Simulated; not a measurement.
# Formation energy of Gd2CuO4

Method: r²SCAN, scalar-relativistic; collinear spin; PAW, 500 eV, Γ-centred 10×10×10 mesh, 0.05 eV Gaussian smearing; PAW files: the program's generated set soft_2.

The chain of runs began from a cell as deposited in COD, expanded in volume.

Symmetry: I4/mmm, No. 139, tetragonal system. Conventional cell: a = 3.879 Å, b = 3.879 Å, c = 11.876 Å, α = 90.00°, β = 90.00°, γ = 90.00°. Gd (site symmetry 4mm) has 4 O at 2.27 Å as nearest neighbours. Cu (site symmetry 4/mmm) has 4 O at 1.94 Å as nearest neighbours. Around O (site symmetry -4m2) lie 4 Gd at 2.27 Å. O (site symmetry mmm) has 2 Cu at 1.94 Å as nearest neighbours. (Neighbours are counted to 15 % beyond the shortest distance.)

The elements were computed in their standard states (gases as isolated molecules) with the same datasets, cutoff and functional. The compound's run is ferromagnetic, with site spin moments Gd 6.85; Cu -0.07 μB. Total energies depend on the potentials used, so only differences within one code and one set of settings carry meaning.

Energy of the relaxed cell (7 atoms, smearing extrapolated to zero): -27607.719 eV. Elements, in eV/atom: Gd -9346.238, Cu -6631.239, O -565.983.

Q: What is the formation energy?

A: [-27607.719 − (2 × -9346.238 + 1 × -6631.239 + 4 × -565.983)] / 7 = -2.87 eV/atom, or -277 kJ per mole of atoms.

The value is for 0 K, without zero-point energy and without any correction for the binding of gas molecules. Uncorrected semilocal values for oxides, chalcogenides and halides often miss by tenths of an eV an atom. A negative value shows stability against the elements alone, not against other compounds or structures.

Without a U the 4f levels of Gd lie too near the Fermi level, so their share of the states there, and what hangs on it, is overstated. For elements this heavy, spin–orbit coupling would shift levels and gaps; it isn't included here. The run wasn't fully tested for a lower electronic state. Site moments are of spin, integrated over atomic spheres.

The run behind this (7 atoms in its input, 2 SCF iterations) took 2.2 min of wall time on 4 threads of Arm Neoverse V2, with a peak memory of 2.3 GiB. Command: `dft run input.yaml --threads 4 --pin off --max-ram 8192MiB --backend cpu --events-out ev --progress --plain --runs-dir out`. The host was shared, so the time is rough. The program was a development build.
